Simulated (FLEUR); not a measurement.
# SbAs (R-3m) in FLEUR: a series of runs, part 2 of 2

FLEUR MaX-R8.1 (later development tree). Earlier steps stand in the parts before.

### 3 Single point, PBE (atoms moved at random, drawn with an rms of 0.05 Å)

inp.xml reads:

```xml
<?xml version="1.0" encoding="UTF-8" standalone="no"?>
<fleurInput fleurInputVersion="0.39">
   <comment>
      SbAs                                                                                                
   </comment>
   <calculationSetup>
      <cutoffs Kmax="3.8" Gmax="11.8" GmaxXC="11.8" numbands="0"/>
      <scfLoop itmax="60" minDistance="0.00001" maxIterBroyd="15" imix="Anderson" alpha="0.05" precondParam="0.0" spinf="2.0" sdNocoIR="T"/>
      <coreElectrons ctail="T" frcor="F" kcrel="0" coretail_lmax="0"/>
      <xcFunctional name="pbe" relativisticCorrections="F"/>
      <magnetism jspins="1"/>
      <soc l_soc="F" theta="0.0" phi="0.0" spav="F"/>
      <expertModes spex="0" secvar="F"/>
      <geometryOptimization l_f="T" forcealpha="1.0" forcemix="BFGS" epsdisp="0.0005" epsforce="0.0002"/>
      <ldaU l_linMix="F" mixParam="0.05" spinf="1.0"/>
   </calculationSetup>
   <cell>
      <bzIntegration valenceElectrons="42.0" mode="hist" fermiSmearingEnergy="0.00183747">
         <kPointListSelection listName="default-1"/>
         <!-- k-points included here -->
         <xi:include xmlns:xi="http://www.w3.org/2001/XInclude" href="kpts.xml"> </xi:include>
      </bzIntegration>
      <!-- symmetry operations included here -->
      <xi:include xmlns:xi="http://www.w3.org/2001/XInclude" href="sym.xml"> </xi:include>
      <bulkLattice scale="1.0">
         <bravaisMatrix>
            <row-1>    3.8035462572886498     2.1959784554992163     6.8263206707004089</row-1>
            <row-2>   -3.8035462572886498     2.1959784554992163     6.8263206707004089</row-2>
            <row-3>    0.0000000000000000    -4.3919569109984327     6.8263206707004089</row-3>
         </bravaisMatrix>
      </bulkLattice>
   </cell>
   <atomSpecies>
      <species name="Antimony (Sb)" element="Sb" atomicNumber="51">
         <mtSphere radius="2.57" gridPoints="863" logIncrement="0.015"/>
         <atomicCutoffs lmax="10" lnonsphr="8"/>
         <electronConfig flipSpins="F">
            <coreConfig>(1s1/2) (2s1/2) (2p1/2) (2p3/2) (3s1/2) (3p1/2) (3p3/2) (4s1/2) (3d3/2) (3d5/2)</coreConfig>
            <valenceConfig>(4p1/2) (4p3/2) (5s1/2) (4d3/2) (4d5/2) (5p1/2) (5p3/2)</valenceConfig>
            <stateOccupation state="(5p1/2)" spinUp="0.500000" spinDown="0.500000"/>
            <stateOccupation state="(5p3/2)" spinUp="1.000000" spinDown="1.000000"/>
         </electronConfig>
         <energyParameters s="5" p="5" d="5" f="4"/>
         <lo type="SCLO" l="1" n="4" eDeriv="0"/>
         <lo type="SCLO" l="1" n="4" eDeriv="1"/>
         <lo type="SCLO" l="2" n="4" eDeriv="0"/>
         <lo type="SCLO" l="2" n="4" eDeriv="1"/>
         <lo type="SCLO" l="0" n="5" eDeriv="2"/>
         <lo type="SCLO" l="3" n="4" eDeriv="2"/>
      </species>
      <species name="Arsenic (As)" element="As" atomicNumber="33">
         <mtSphere radius="2.43" gridPoints="817" logIncrement="0.015"/>
         <atomicCutoffs lmax="10" lnonsphr="8"/>
         <electronConfig flipSpins="F">
            <coreConfig>(1s1/2) (2s1/2) (2p1/2) (2p3/2) (3s1/2)</coreConfig>
            <valenceConfig>(3p1/2) (3p3/2) (4s1/2) (3d3/2) (3d5/2) (4p1/2) (4p3/2)</valenceConfig>
            <stateOccupation state="(4p1/2)" spinUp="0.500000" spinDown="0.500000"/>
            <stateOccupation state="(4p3/2)" spinUp="1.000000" spinDown="1.000000"/>
         </electronConfig>
         <energyParameters s="4" p="4" d="3" f="4"/>
         <lo type="SCLO" l="1" n="3" eDeriv="0"/>
         <lo type="SCLO" l="1" n="3" eDeriv="1"/>
         <lo type="HELO" l="2" n="4" eDeriv="0"/>
         <lo type="HELO" l="2" n="4" eDeriv="1"/>
         <lo type="SCLO" l="0" n="4" eDeriv="2"/>
         <lo type="SCLO" l="3" n="4" eDeriv="2"/>
      </species>
   </atomSpecies>
   <atomGroups>
      <atomGroup species="Antimony (Sb)">
         <relPos label="                   1">.4895710000 .4983160000 -.4954300000</relPos>
         <force calculate="T" relaxXYZ="TTT"/>
      </atomGroup>
      <atomGroup species="Arsenic (As)">
         <relPos label="                   2">-.0085020000 .0094090000 .0043300000</relPos>
         <force calculate="T" relaxXYZ="TTT"/>
      </atomGroup>
   </atomGroups>
   <output dos="F" band="F" slice="F">
      <checks vchk="F" cdinf="F"/>
      <bandDOS minEnergy="-.5*Htr" maxEnergy="0.5*Htr" sigma="0.015" storeEVData="T"/>
      <vacuumDOS vacdos="F" integ="F" star="F" nstars="0" locx1="0.0" locy1="0.0" locx2="0.0" locy2="0.0" nstm="0" tworkf="0.0"/>
      <unfoldingBand unfoldBand="F" supercellX="1" supercellY="1" supercellZ="1"/>
      <plotting iplot="0" polar="F">
         <plot TwoD="T" vec1="  1.0  0.0  0.0" vec2="  0.0  1.0  0.0" vec3="  0.0  0.0  1.0" zero="  0.0  0.0  0.0" file="plot"/>
      </plotting>
      <chargeDensitySlicing numkpt="0" minEigenval="0.0" maxEigenval="0.0" nnne="0" pallst="F"/>
      <specialOutput eonly="F"/>
      <moessbauerParams electricFieldGradient="T" isomerShift="T" coreHyperfine="T" valenceHyperfine="T"/>
      <magneticCircularDichroism mcd="F" energyLo="-10.0" energyUp="0.0"/>
   </output>
  <!-- We include the file relax.xml here to enable relaxations (see documentation) -->
  <xi:include xmlns:xi="http://www.w3.org/2001/XInclude" href="relax.xml"> <xi:fallback/> </xi:include>
</fleurInput>
```

crystal.txt reads:

```
SbAs
&input cartesian=F /
2.0127500000  1.1620617543  3.6123333333
-2.0127500000  1.1620617543  3.6123333333
0.0000000000  -2.3241235086  3.6123333333
1.8897261246
1.0 1.0 1.0

2
51 0.4895710000  0.4983160000  0.5045700000
33 -0.0085020000  0.0094090000  0.0043300000

&kpt div1=8 div2=8 div3=8 gamma=T /
```

Potentials or basis: all-electron, FLAPW.

Launch:

```bash
inpgen -f crystal.txt -profile fastHighL
# inp.xml edited to the form shown
fleur_MPI
```

Output:

```text
Welcome to FLEUR        (www.flapw.de)
      MaX-Release 8.1          (www.max-centre.eu)

 ========== k-point set info ==========
 Selected k-point list: default-1
 k-point list type: mesh
 8 x 8 x 8
 Number of k points: 260

 ------------Calculation Setup---------------------------
 Number of MPI-tasks      :            1
 Number of PE/node        :            1
 Number of OMP-threads    :            1
 Most efficient MPI parallelization for:
           1           2           4           5          10          13          20          26          52          65         130         260
 Additional eigenvalue parallelization possible
 Number of basis functions:          414
 Approximate size of matrices (H+S) per k-point:         0.005 GB
 --------------------------------------------------------
 Iteration:     1   Distance:       5.02949374 me/bohr^3
 Iteration:     2   Distance:       4.61003560 me/bohr^3
 Iteration:     3   Distance:       2.42517272 me/bohr^3
 Iteration:     4   Distance:       1.18665098 me/bohr^3
 Iteration:     5   Distance:       0.75966495 me/bohr^3
 Iteration:     6   Distance:       0.09221421 me/bohr^3
 Iteration:     7   Distance:       0.08020206 me/bohr^3
 Iteration:     8   Distance:       0.02615843 me/bohr^3
 Iteration:     9   Distance:       0.00399725 me/bohr^3
 Iteration:    10   Distance:       0.00413718 me/bohr^3
 Iteration:    11   Distance:       0.00085661 me/bohr^3
 Iteration:    12   Distance:       0.00019391 me/bohr^3
 Iteration:    13   Distance:       0.00012239 me/bohr^3
 Iteration:    14   Distance:       0.00003034 me/bohr^3
 Iteration:    15   Distance:       0.00000637 me/bohr^3
 Reset of history

 ********************************************************************
 Run finished successfully
 Stop message:
   Structural relaxation: new displacements generated
 ********************************************************************
```

Run time: 19 min. Hardware: 1 thread of Arm Neoverse V2, shared host; peak memory 0.26 GiB.

Results:

| Quantity | Value |
| --- | --- |
| Free energy | -237954.3457 eV |
| Largest force | 0.272 eV/Å |
| Band gap on the k mesh | none (metal or under the smearing width) |
| Valence electrons inside the program's atomic spheres | Sb 18.80; As 19.44 (radii Sb 2.57, As 2.43 bohr) |

Forces on the atoms (eV/Å):
```
Sb   0.045 -0.038 -0.265
As  -0.045  0.038  0.265
```

Levels at points of the mesh, in eV from the Fermi level:
| k point | band 17 | band 18 | band 19 | band 20 | band 21 | band 22 | band 23 | band 24 | band 25 | band 26 |
| --- | --- | --- | --- | --- | --- | --- | --- | --- | --- | --- |
| (0.00, 0.00, 0.00) | -13.37 | -5.17 | -2.45 | -1.29 | -1.28 | 3.53 | 3.55 | 3.93 | 4.84 | 5.93 |
| (0.00, 0.00, 0.50) | -10.97 | -9.79 | -1.33 | -0.84 | -0.78 | -0.06 | -0.04 | 0.46 | 8.49 | 8.70 |
| (0.00, 0.50, 0.00) | -10.98 | -9.78 | -1.28 | -0.86 | -0.84 | -0.05 | -0.04 | 0.46 | 8.47 | 8.73 |
| (0.00, 0.50, 0.50) | -10.88 | -7.81 | -5.93 | -4.06 | -3.31 | 2.52 | 5.33 | 5.58 | 7.07 | 10.13 |
| (0.50, 0.00, 0.00) | -10.97 | -9.79 | -1.32 | -0.86 | -0.79 | -0.06 | -0.03 | 0.46 | 8.49 | 8.71 |
| (0.50, 0.00, 0.50) | -10.88 | -7.80 | -5.94 | -4.06 | -3.31 | 2.51 | 5.33 | 5.59 | 7.07 | 10.13 |
| (0.50, 0.50, 0.00) | -10.88 | -7.82 | -5.92 | -4.06 | -3.31 | 2.52 | 5.33 | 5.58 | 7.07 | 10.13 |
| (0.50, 0.50, 0.50) | -11.27 | -10.20 | -0.53 | -0.49 | 0.34 | 0.37 | 0.44 | 1.26 | 8.57 | 9.40 |

Core levels (eV from the Fermi level):
```tsv
atom	levels
1 Sb	1s1/2 -30281.6, 2s1/2 -4603.2, 2p1/2 -4306.1, 2p3/2 -4054.2, 3s1/2 -899.2, 3p1/2 -777.8, 3p3/2 -731.3, 4s1/2 -144.5, 3d3/2 -517.0, 3d5/2 -507.4
2 As	1s1/2 -11711.3, 2s1/2 -1481.3, 2p1/2 -1322.9, 2p3/2 -1286.4, 3s1/2 -185.3
```
